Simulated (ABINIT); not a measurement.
Runs of ABINIT 10.8.3 (patched build) on TiPd. The structure is cubic, space group Pm-3m (No. 221). Conventional cell: a = 3.180 Å, b = 3.180 Å, c = 3.180 Å, α = 90.00°, β = 90.00°, γ = 90.00°. Pd (site symmetry m-3m) is surrounded by 8 Ti at 2.75 Å. Ti (site symmetry m-3m) has 8 Pd at 2.75 Å as nearest neighbours. 

| task | level | potentials or basis | k mesh | cutoff (eV) | fine-grid cutoff | mesh quality | gap on the mesh (eV) | pressure (GPa) |
| --- | --- | --- | --- | --- | --- | --- | --- | --- |
| band structure | LDA | PseudoDojo NC SR LDA v0.4.1 standard | 8 × 8 × 8 | 1143 | - | not flagged | none | (a) |
| band structure | rPW86PBE | JTH PAW PBE v2.0 | 8 × 8 × 8 | 599 | 1197.3 eV | not flagged | none | 6.0 |
| band structure | PBEsol | PseudoDojo NC SR PBEsol v0.4 stringent | 8 × 8 × 8 | 1143 | - | not flagged | none | -6.9 |
| single point | LDA | JTH PAW LDA v2.0 | 5 × 5 × 5 | 626 | 1224.51 eV | coarse | none | -10.5 |
| band structure | PBEsol | PseudoDojo NC SR PBEsol v0.4.1 standard | 8 × 8 × 8 | 1143 | - | not flagged | none | -6.9 |

Alike in all rows: no spin polarisation; cell as given; smearing fermi-dirac 0.05 eV.

Estimate the missing entries.

(a) -11.6.

Caveats: some runs use coarse meshes; the PAW data sets were made with another functional, which shifts forces and pressure a little (some runs).

A k mesh can miss the band edges, and the runs leave out spin-orbit coupling on Pd.

A gap of «none» marks a metal or a gap under the smearing width.

Runs at the PBE level aren't shown here.

Wall times with 2 atoms in the input: LDA single point, 18 s; rPW86PBE band structure, 1.8 min; PBEsol band structure (2 runs), 1.9 min each; LDA band structure, 2.1 min. They ran on one thread of Arm Neoverse V1. Launch command: `abinit run.abi > log 2>&1`. This isn't a like-for-like benchmark. The hosts were shared, so the times are rough.
